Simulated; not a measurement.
Crystal: CrBr2.

```
Br Cr
1.0
     3.74467   -1.83106    0.00000
     3.74467    1.83106    0.00000
    -0.72685    0.00000    6.46595
Br Cr
2 1
Direct
  0.35423 0.35423 0.76677
  0.64577 0.64577 0.23323
  0.00000 0.00000 0.00000
```

The cell is a database's computed one.

Base run:

* Program: an electronic-structure code
* Functional: r2SCAN
* Potentials or basis: built-in PAW
* Cutoff: 500 eV (not typed: the program's choice for these potentials)
* k mesh: 8 × 8 × 4
* Occupations: fermi-dirac, width 0.05 eV
* Spin: collinear spin, ferromagnetic start
* Starting moments: [0.0, 0.0, 3.0] μB
* Hubbard terms: Cr d U = 5 eV

Its results: band gap on the k mesh 2.69 eV, indirect (least direct gap 2.90 eV); pressure 1.3 GPa; net moment 4.00 μB per cell; site moments Br -0.05; Cr +3.64 μB; largest force 0.316 eV/Å.

Question: The run is repeated on the same cell with these changes: hubbard terms from Cr d U = 5 eV to Cr d U = 3 eV. What comes out?

Answer: Band gap on the k mesh 2.17 eV, indirect (least direct gap 2.39 eV); pressure 0.5 GPa; net moment 4.00 μB per cell; site moments Br -0.04; Cr +3.62 μB; largest force 0.163 eV/Å.

Caveats: the magnetic or orbital state may not be the lowest; the PAW data sets come from PBE, with cores solved anew for the run's functional, which leaves a small shift of forces and pressure; the density of states is complete only up to the lowest level of the last band computed.

A k mesh can miss the band edges.

Of two timed runs behind this (inputs of 3 atoms), the shorter took 1.9 min of wall time and the longer 4.3 min, on 2 threads of Arm Neoverse N1. Launch command: `dft run input.yaml --threads 2 --pin off --max-ram 5632MiB --backend cpu --events-out ev --progress --plain --runs-dir out`. The hosts were shared, and the program was a development build.
